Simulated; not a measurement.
**ZrOs: how the free axis answers a strain**

ZrOs, Pm-3m, a = 3.282 Å. The structure is a COD entry; whether it is the stable form wasn't checked. The program: PBE, PAW, 420 eV, Γ-centred 12×12×12 mesh on 2 atoms, Gaussian smearing 0.10 eV; no spin polarisation. Series: biaxial strain in the a-b plane, c and atoms relaxed; x is the strain in per cent. y is the change of c in per cent of 3.282 Å.

| x (%) | y (%) |
| --- | --- |
| -3.0 | ? |
| -2.0 | 1.38 |
| -1.0 | 0.66 |
| 0.0 | 0.00 |
| 1.0 | -0.64 |
| 2.0 | -1.21 |
| 3.0 | -1.76 |

**Question.** Fit y = c1 x + c2 x² to the other rows, say what c1 measures, and predict the missing y.

**Answer.** Least squares on the rows shown. y = −0.6481 x + 0.02051 x². With no stress along c, c1 = −2C12/C11 = -0.648. At x = -3.0 the fit asked for gives 2.13 %. The run gave 2.28 %, so the fit is 0.15 % too low, 3.7 % of the span of the series, against an rms of 0.007 % on the fitted rows. The row lies outside the fitted range. With a term in x³ added, a fit to the same known rows predicts 2.13 %, no real gain.

Spin–orbit coupling is left out, which can shift energies with elements as heavy as these.

Wall-clock times with 2 atoms in the input, where recorded: PBE single point, 2.9 s; PBE cell relaxation (6 runs), 19 to 25 s each. They ran on one thread (processor not recorded). This isn't a like-for-like benchmark. The program was a development build.
